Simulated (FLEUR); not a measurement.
Here is a FLEUR MaX-R8.1 (later development tree) calculation.

The input inp.xml:

```xml
<?xml version="1.0" encoding="UTF-8" standalone="no"?>
<fleurInput fleurInputVersion="0.39">
   <comment>
      Sn2Pt                                                                                               
   </comment>
   <calculationSetup>
      <cutoffs Kmax="4.52" Gmax="14.0" GmaxXC="14.0" numbands="0"/>
      <scfLoop itmax="100" minDistance="0.0002" maxIterBroyd="50" imix="Anderson" alpha="0.05" precondParam="0.0" spinf="2.0" sdNocoIR="T"/>
      <coreElectrons ctail="F" frcor="F" kcrel="0" coretail_lmax="0"/>
      <xcFunctional name="LibXC" relativisticCorrections="F">
         <LibXCName exchange="mgga_x_r2scan" correlation="mgga_c_r2scan"/>
         <AuxGGA exchange="117" correlation="130"/>
      </xcFunctional>
      <magnetism jspins="2"/>
      <soc l_soc="F" theta="0.0" phi="0.0" spav="F"/>
      <expertModes spex="0" secvar="F"/>
      <geometryOptimization l_f="F" forcealpha="1.0" forcemix="BFGS" epsdisp="0.00001" epsforce="0.00001"/>
      <ldaU l_linMix="F" mixParam="0.05" spinf="1.0"/>
   </calculationSetup>
   <cell>
      <bzIntegration valenceElectrons="62.0" mode="hist" fermiSmearingEnergy="0.00183747">
         <kPointListSelection listName="default-1"/>
         <!-- k-points included here -->
         <xi:include xmlns:xi="http://www.w3.org/2001/XInclude" href="kpts.xml"> </xi:include>
      </bzIntegration>
      <!-- symmetry operations included here -->
      <xi:include xmlns:xi="http://www.w3.org/2001/XInclude" href="sym.xml"> </xi:include>
      <bulkLattice scale="1.0">
         <bravaisMatrix>
            <row-1>    0.0000000000000000     6.0707451752774997     6.0707451752774997</row-1>
            <row-2>    6.0707451752774997     0.0000000000000000     6.0707451752774997</row-2>
            <row-3>    6.0707451752774997     6.0707451752774997     0.0000000000000000</row-3>
         </bravaisMatrix>
      </bulkLattice>
   </cell>
   <atomSpecies>
      <species name="Platinum (.500" element="Pt" atomicNumber="78">
         <mtSphere radius="2.65" gridPoints="879" logIncrement="0.015"/>
         <atomicCutoffs lmax="10" lnonsphr="10"/>
         <electronConfig flipSpins="F">
            <coreConfig>(1s1/2) (2s1/2) (2p1/2) (2p3/2) (3s1/2) (3p1/2) (3p3/2) (4s1/2) (3d3/2) (3d5/2) (4p1/2) (4p3/2) (4d3/2) (4d5/2) (4f5/2) (4f7/2)</coreConfig>
            <valenceConfig>(5s1/2) (5p1/2) (5p3/2) (6s1/2) (5d3/2) (5d5/2)</valenceConfig>
            <stateOccupation state="(6s1/2)" spinUp="0.5" spinDown="0.5"/>
            <stateOccupation state="(5d3/2)" spinUp="1.8" spinDown="1.8"/>
            <stateOccupation state="(5d5/2)" spinUp="2.95" spinDown="2.45"/>
         </electronConfig>
         <energyParameters s="6" p="6" d="5" f="5"/>
         <ldaU l="2" U="6" J="0.0" l_amf="F"/>
         <lo type="SCLO" l="0" n="5" eDeriv="0"/>
         <lo type="SCLO" l="1" n="5" eDeriv="0"/>
         <lo type="SCLO" l="1" n="5" eDeriv="1"/>
         <lo type="SCLO" l="3" n="5" eDeriv="2"/>
      </species>
      <species name="Tin (Sn)" element="Sn" atomicNumber="50">
         <mtSphere radius="2.17" gridPoints="725" logIncrement="0.018"/>
         <atomicCutoffs lmax="9" lnonsphr="9"/>
         <electronConfig flipSpins="F">
            <coreConfig>(1s1/2) (2s1/2) (2p1/2) (2p3/2) (3s1/2) (3p1/2) (3p3/2) (3d3/2) (3d5/2)</coreConfig>
            <valenceConfig>(4s1/2) (4p1/2) (4p3/2) (5s1/2) (4d3/2) (4d5/2) (5p1/2) (5p3/2)</valenceConfig>
            <stateOccupation state="(5p1/2)" spinUp="0.333333" spinDown="0.333333"/>
            <stateOccupation state="(5p3/2)" spinUp="0.666667" spinDown="0.666667"/>
         </electronConfig>
         <energyParameters s="5" p="5" d="4" f="4"/>
         <lo type="SCLO" l="0" n="4" eDeriv="0"/>
         <lo type="SCLO" l="1" n="4" eDeriv="0"/>
         <lo type="SCLO" l="1" n="4" eDeriv="1"/>
         <lo type="SCLO" l="2" n="4" eDeriv="2"/>
         <lo type="SCLO" l="3" n="4" eDeriv="2"/>
      </species>
   </atomSpecies>
   <atomGroups>
      <atomGroup species="Platinum (.500">
         <relPos label="                   1">.0000000000 .0000000000 .0000000000</relPos>
         <force calculate="T" relaxXYZ="TTT"/>
      </atomGroup>
      <atomGroup species="Tin (Sn)">
         <relPos label="                   2">-1.000/4.000 -1.000/4.000 -1.000/4.000</relPos>
         <relPos label="                   3">1.000/4.000 1.000/4.000 1.000/4.000</relPos>
         <force calculate="T" relaxXYZ="TTT"/>
      </atomGroup>
   </atomGroups>
   <output dos="F" band="F" slice="F">
      <checks vchk="F" cdinf="F"/>
      <bandDOS minEnergy="-.5*Htr" maxEnergy="0.5*Htr" sigma="0.015" storeEVData="T"/>
      <vacuumDOS vacdos="F" integ="F" star="F" nstars="0" locx1="0.0" locy1="0.0" locx2="0.0" locy2="0.0" nstm="0" tworkf="0.0"/>
      <unfoldingBand unfoldBand="F" supercellX="1" supercellY="1" supercellZ="1"/>
      <plotting iplot="0" polar="F">
         <plot TwoD="T" vec1="  1.0  0.0  0.0" vec2="  0.0  1.0  0.0" vec3="  0.0  0.0  1.0" zero="  0.0  0.0  0.0" file="plot"/>
      </plotting>
      <chargeDensitySlicing numkpt="0" minEigenval="0.0" maxEigenval="0.0" nnne="0" pallst="F"/>
      <specialOutput eonly="F"/>
      <moessbauerParams electricFieldGradient="T" isomerShift="T" coreHyperfine="T" valenceHyperfine="T"/>
      <magneticCircularDichroism mcd="F" energyLo="-10.0" energyUp="0.0"/>
   </output>
  <!-- We include the file relax.xml here to enable relaxations (see documentation) -->
  <xi:include xmlns:xi="http://www.w3.org/2001/XInclude" href="relax.xml"> <xi:fallback/> </xi:include>
</fleurInput>
```

File crystal.txt:

```
Sn2Pt
&input cartesian=F /
0.0000000000  3.2125000000  3.2125000000
3.2125000000  0.0000000000  3.2125000000
3.2125000000  3.2125000000  0.0000000000
1.8897261246
1.0 1.0 1.0

3
78 0.0000000000  0.0000000000  0.0000000000 : 0.500
50 0.7500000000  0.7500000000  0.7500000000
50 0.2500000000  0.2500000000  0.2500000000

&kpt div1=6 div2=6 div3=6 gamma=T /
```

File inp.xml (dos):

```
<?xml version="1.0" encoding="UTF-8" standalone="no"?>
<fleurInput fleurInputVersion="0.39">
   <comment>
      Sn2Pt                                                                                               
   </comment>
   <calculationSetup>
      <cutoffs Kmax="4.52" Gmax="14.0" GmaxXC="14.0" numbands="0"/>
      <scfLoop itmax="100" minDistance="0.0002" maxIterBroyd="50" imix="Anderson" alpha="0.05" precondParam="0.0" spinf="2.0" sdNocoIR="T"/>
      <coreElectrons ctail="F" frcor="F" kcrel="0" coretail_lmax="0"/>
      <xcFunctional name="LibXC" relativisticCorrections="F">
         <LibXCName exchange="mgga_x_r2scan" correlation="mgga_c_r2scan"/>
         <AuxGGA exchange="117" correlation="130"/>
      </xcFunctional>
      <magnetism jspins="2"/>
      <soc l_soc="F" theta="0.0" phi="0.0" spav="F"/>
      <expertModes spex="0" secvar="F"/>
      <geometryOptimization l_f="F" forcealpha="1.0" forcemix="BFGS" epsdisp="0.00001" epsforce="0.00001"/>
      <ldaU l_linMix="F" mixParam="0.05" spinf="1.0"/>
   </calculationSetup>
   <cell>
      <bzIntegration valenceElectrons="62.0" mode="hist" fermiSmearingEnergy="0.00183747">
         <kPointListSelection listName="default-1"/>
         <!-- k-points included here -->
         <xi:include xmlns:xi="http://www.w3.org/2001/XInclude" href="kpts.xml"> </xi:include>
      </bzIntegration>
      <!-- symmetry operations included here -->
      <xi:include xmlns:xi="http://www.w3.org/2001/XInclude" href="sym.xml"> </xi:include>
      <bulkLattice scale="1.0">
         <bravaisMatrix>
            <row-1>    0.0000000000000000     6.0707451752774997     6.0707451752774997</row-1>
            <row-2>    6.0707451752774997     0.0000000000000000     6.0707451752774997</row-2>
            <row-3>    6.0707451752774997     6.0707451752774997     0.0000000000000000</row-3>
         </bravaisMatrix>
      </bulkLattice>
   </cell>
   <atomSpecies>
      <species name="Platinum (.500" element="Pt" atomicNumber="78">
         <mtSphere radius="2.65" gridPoints="879" logIncrement="0.015"/>
         <atomicCutoffs lmax="10" lnonsphr="10"/>
         <electronConfig flipSpins="F">
            <coreConfig>(1s1/2) (2s1/2) (2p1/2) (2p3/2) (3s1/2) (3p1/2) (3p3/2) (4s1/2) (3d3/2) (3d5/2) (4p1/2) (4p3/2) (4d3/2) (4d5/2) (4f5/2) (4f7/2)</coreConfig>
            <valenceConfig>(5s1/2) (5p1/2) (5p3/2) (6s1/2) (5d3/2) (5d5/2)</valenceConfig>
            <stateOccupation state="(6s1/2)" spinUp="0.5" spinDown="0.5"/>
            <stateOccupation state="(5d3/2)" spinUp="1.8" spinDown="1.8"/>
            <stateOccupation state="(5d5/2)" spinUp="2.95" spinDown="2.45"/>
         </electronConfig>
         <energyParameters s="6" p="6" d="5" f="5"/>
         <ldaU l="2" U="6" J="0.0" l_amf="F"/>
         <lo type="SCLO" l="0" n="5" eDeriv="0"/>
         <lo type="SCLO" l="1" n="5" eDeriv="0"/>
         <lo type="SCLO" l="1" n="5" eDeriv="1"/>
         <lo type="SCLO" l="3" n="5" eDeriv="2"/>
      </species>
      <species name="Tin (Sn)" element="Sn" atomicNumber="50">
         <mtSphere radius="2.17" gridPoints="725" logIncrement="0.018"/>
         <atomicCutoffs lmax="9" lnonsphr="9"/>
         <electronConfig flipSpins="F">
            <coreConfig>(1s1/2) (2s1/2) (2p1/2) (2p3/2) (3s1/2) (3p1/2) (3p3/2) (3d3/2) (3d5/2)</coreConfig>
            <valenceConfig>(4s1/2) (4p1/2) (4p3/2) (5s1/2) (4d3/2) (4d5/2) (5p1/2) (5p3/2)</valenceConfig>
            <stateOccupation state="(5p1/2)" spinUp="0.333333" spinDown="0.333333"/>
            <stateOccupation state="(5p3/2)" spinUp="0.666667" spinDown="0.666667"/>
         </electronConfig>
         <energyParameters s="5" p="5" d="4" f="4"/>
         <lo type="SCLO" l="0" n="4" eDeriv="0"/>
         <lo type="SCLO" l="1" n="4" eDeriv="0"/>
         <lo type="SCLO" l="1" n="4" eDeriv="1"/>
         <lo type="SCLO" l="2" n="4" eDeriv="2"/>
         <lo type="SCLO" l="3" n="4" eDeriv="2"/>
      </species>
   </atomSpecies>
   <atomGroups>
      <atomGroup species="Platinum (.500">
         <relPos label="                   1">.0000000000 .0000000000 .0000000000</relPos>
         <force calculate="T" relaxXYZ="TTT"/>
      </atomGroup>
      <atomGroup species="Tin (Sn)">
         <relPos label="                   2">-1.000/4.000 -1.000/4.000 -1.000/4.000</relPos>
         <relPos label="                   3">1.000/4.000 1.000/4.000 1.000/4.000</relPos>
         <force calculate="T" relaxXYZ="TTT"/>
      </atomGroup>
   </atomGroups>
   <output dos="T" band="F" slice="F">
      <checks vchk="F" cdinf="F"/>
      <bandDOS minEnergy="-0.8*Htr" maxEnergy="0.5*Htr" sigma="0.005" storeEVData="T"/>
      <vacuumDOS vacdos="F" integ="F" star="F" nstars="0" locx1="0.0" locy1="0.0" locx2="0.0" locy2="0.0" nstm="0" tworkf="0.0"/>
      <unfoldingBand unfoldBand="F" supercellX="1" supercellY="1" supercellZ="1"/>
      <plotting iplot="0" polar="F">
         <plot TwoD="T" vec1="  1.0  0.0  0.0" vec2="  0.0  1.0  0.0" vec3="  0.0  0.0  1.0" zero="  0.0  0.0  0.0" file="plot"/>
      </plotting>
      <chargeDensitySlicing numkpt="0" minEigenval="0.0" maxEigenval="0.0" nnne="0" pallst="F"/>
      <specialOutput eonly="F"/>
      <moessbauerParams electricFieldGradient="T" isomerShift="T" coreHyperfine="T" valenceHyperfine="T"/>
      <magneticCircularDichroism mcd="F" energyLo="-10.0" energyUp="0.0"/>
   </output>
  <!-- We include the file relax.xml here to enable relaxations (see documentation) -->
  <xi:include xmlns:xi="http://www.w3.org/2001/XInclude" href="relax.xml"> <xi:fallback/> </xi:include>
</fleurInput>
```

Potentials or basis: all-electron, FLAPW.

Command:

```sh
$ inpgen -f crystal.txt -profile fastHighL
$ # inp.xml edited to the form shown
$ fleur_MPI
$ fleur_MPI   # second run, on inp.xml (dos)
```

**Question.** Estimate the band gap on the k mesh.

**Answer.** None (metal or under the smearing width).

**Question.** Predict the net moment.

**Answer.** 0.00 μB per cell.

Core levels (eV from the Fermi level):
```
atom                                                                                                                                                                                                                                     levels
1 Pt  1s1/2 -78313.6, 2s1/2 -13743.3, 2p1/2 -13168.9, 2p3/2 -11439.8, 3s1/2 -3224.6, 3p1/2 -2967.5, 3p3/2 -2587.3, 4s1/2 -689.6, 3d3/2 -2160.5, 3d5/2 -2078.6, 4p1/2 -580.6, 4p3/2 -490.1, 4d3/2 -311.9, 4d5/2 -295.0, 4f5/2 -67.4, 4f7/2 -64.0
2 Sn                                                                                                          1s1/2 -28993.2, 2s1/2 -4372.3, 2p1/2 -4083.2, 2p3/2 -3852.6, 3s1/2 -840.5, 3p1/2 -723.2, 3p3/2 -681.1, 3d3/2 -474.0, 3d5/2 -465.3
3 Sn                                                                                                          1s1/2 -28993.2, 2s1/2 -4372.3, 2p1/2 -4083.2, 2p3/2 -3852.6, 3s1/2 -840.5, 3p1/2 -723.2, 3p3/2 -681.1, 3d3/2 -474.0, 3d5/2 -465.3
```

Caveat: the meta-GGA is that of a development version, with a GGA for the radial functions and cores and without core tails; the U is typed as a test and isn't derived for this compound. The state reached can hang on the start; a lower one may exist.

The FLEUR run behind this (3 atoms in its input) took 3.3 min (wall time) on one thread of Arm Neoverse V2. The command was `inpgen -f crystal.txt -profile fastHighL; fleur_MPI; fleur_MPI (dos)`. The host was shared, so the time is rough.
